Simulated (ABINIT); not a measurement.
SiC (Moissanite 3C):

```xyz
2
Lattice="0.0000 2.1790 2.1790 2.1790 0.0000 2.1790 2.1790 2.1790 0.0000" Properties=species:S:1:pos:R:3 pbc="T T T"
Si    0.0000    0.0000    0.0000
C     3.2685    3.2685    3.2685
```

Base run:

| Property | Result |
| --- | --- |
| Program | ABINIT 10.8.3 (patched build) |
| Functional | HCTH407 |
| Potentials or basis | PseudoDojo NC SR PBE v0.4.1 standard |
| Cutoff | 1116 eV |
| k mesh | 10 × 10 × 10 |
| Occupations | fermi-dirac, width 0.05 eV |
| Spin | no spin polarisation |

Its results: band gap on the k mesh 1.75 eV, indirect (least direct gap 4.91 eV); pressure -1.5 GPa.

Question: After a change of settings the same cell gave: band gap on the k mesh 1.46 eV, indirect (least direct gap 4.63 eV); pressure 4.9 GPa. Which change was it?
A. functional from HCTH407 to PBE; potentials or basis from PseudoDojo NC SR PBE v0.4.1 standard to JTH PAW PBE v2.0; cutoff from 1116 eV to 544 eV
B. functional from HCTH407 to rPW86PBE; potentials or basis from PseudoDojo NC SR PBE v0.4.1 standard to JTH PAW PBE v2.0; cutoff from 1116 eV to 544 eV
C. functional from HCTH407 to AM05; potentials or basis from PseudoDojo NC SR PBE v0.4.1 standard to JTH PAW PBE v2.0; cutoff from 1116 eV to 544 eV
D. functional from HCTH407 to BP86

Answer: D.

Caveats: the potentials were made for another functional, which shifts forces and pressure.

Run times: 13 timed runs behind this (inputs of 2 atoms) took 20 s to 3.1 min of wall time each (median 42 s), on one thread of Arm Neoverse V1 or Arm Neoverse V2. For example: AM05 band structure, 26 s; PBE band structure, 33 s; rPW86PBE band structure, 35 s; HCTH407 band structure, 53 s; BP86 band structure, 54 s. Launch command: `abinit run.abi > log 2>&1`. Each time covers all that its run computed. The hosts were shared with other jobs.
